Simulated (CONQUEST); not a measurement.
# NaCl under changes of volume

One of the cells (21.813 Å³/atom); the others are scaled copies at fixed shape and fractional positions:

```
CELL_PARAMETERS angstrom
3.95140 0.00000 0.00000
0.00000 3.95140 0.00000
0.00000 0.00000 5.58813
ATOMIC_POSITIONS crystal
Cl 0.00000 0.00000 0.50000
Cl 0.50000 0.50000 0.00000
Na 0.00000 0.00000 0.00000
Na 0.50000 0.50000 0.50000
```

The cell is a database's computed one.

- Program: CONQUEST 1.3
- Functional: PBEsol
- Potentials or basis: PseudoDojo NC PBEsol, DZP, grid of 40 × 40 × 60 points
- k mesh: 7 × 7 × 5
- Occupations: fermi-dirac, width 0.05 eV
- Spin: no spin polarisation

```csv
volume (Å³/atom),energy over the lowest point (meV/atom),pressure (GPa),gap on the mesh (eV)
20.504,9.34,2.2,5.40
20.940,4.45,1.4,5.31
21.376,?,?,?
21.813,0.00,0.2,5.14
22.249,0.21,-0.3,5.06
22.685,1.74,-0.8,4.99
23.121,4.44,-1.2,4.91
```

**Question.** What does the run at 21.376 Å³/atom give?

**Answer.** Energy over the lowest point 1.32 meV/atom; pressure 0.8 GPa; gap on the mesh 5.22 eV.

Worked out: A Birch-Murnaghan fit of order 3 (a polynomial in V^(-2/3)) to the other rows has its minimum at 21.98 Å³/atom with B0 = V·E''(V) = 27 GPa and B' = 4.5. It gives 1.39 meV/atom at 21.376 Å³/atom, against the run's 1.32, and -dE/dV = 0.8 GPa, against 0.8. A straight line through the other rows of the gap, of slope -4.06 eV per unit of ln V, gives 5.23 eV, against the run's 5.22.

Energies are extrapolated to zero smearing.

Caveats: an odd mesh through Γ misses points on the zone boundary, where band edges often lie; the basis of atomic orbitals isn't converged, which shifts pressures, moduli and gaps; the run breaks the cell's symmetry a little (some runs).

Run times: 7 timed runs behind this (PBEsol equation of state) took 78 s to 1.7 min of wall time each (median 95 s), on one thread of Intel Xeon Platinum 8259CL (Skylake/Cascade Lake). Launch command: `OMP_NUM_THREADS=1 Conquest`. The hosts were shared with other jobs, which can slow a run.
